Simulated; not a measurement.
**All-electron card of MgSe**

```
Mg Se
1.0
     0.00000    2.73372    2.73372
     2.73372    0.00000    2.73372
     2.73372    2.73372    0.00000
Mg Se
1 1
Direct
  0.00000 0.00000 0.00000
  0.50000 0.50000 0.50000
```

Atoms are numbered in the order listed.

Structure from Materials Project entry mp-10760 (possibly hypothetical), not relaxed further.

Methods: DFT, r2SCAN, all-electron LAPW, scalar-relativistic; DFT, r2SCAN, PAW with the program's default frozen-core files, scalar-relativistic.

For LAPW: a Γ-centred 10×10×10 k mesh, Fermi–Dirac smearing of 0.01 eV, basis error target 1 meV/atom, no spin polarisation. PAW takes a cutoff of 500 eV at this cell (files made with PBE, cores remade for this functional). The runs share mesh, smearing and spin set-up. Values come from LAPW unless marked.

```json
{"Pressure at this cell": "0.15 GPa", "Bader charges (from the PAW run)": "Mg1 +1.69, Se2 -1.69 e", "Volume per atom": "20.43 Å³"}
```

Problem. Löwdin charges (with 0.14 e of the cell spilling out of the atomic basis, so their sizes and signs hang on that basis): what does the calculation give?

Solution. Mg1 1.46, Se2 -1.32 e.

Problem. Predict this quantity. Smallest direct gap on the path.

Solution. 3.46 eV.

Problem. Give the computed value. Band gap.

Solution. 2.48 eV, indirect from Γ to X (0.5, 0, 0.5).

Run times: of two timed runs behind this (inputs of 2 atoms), the shorter took 12 s of wall time and the longer 18 s, on one thread (processor not recorded). The program was a development build.
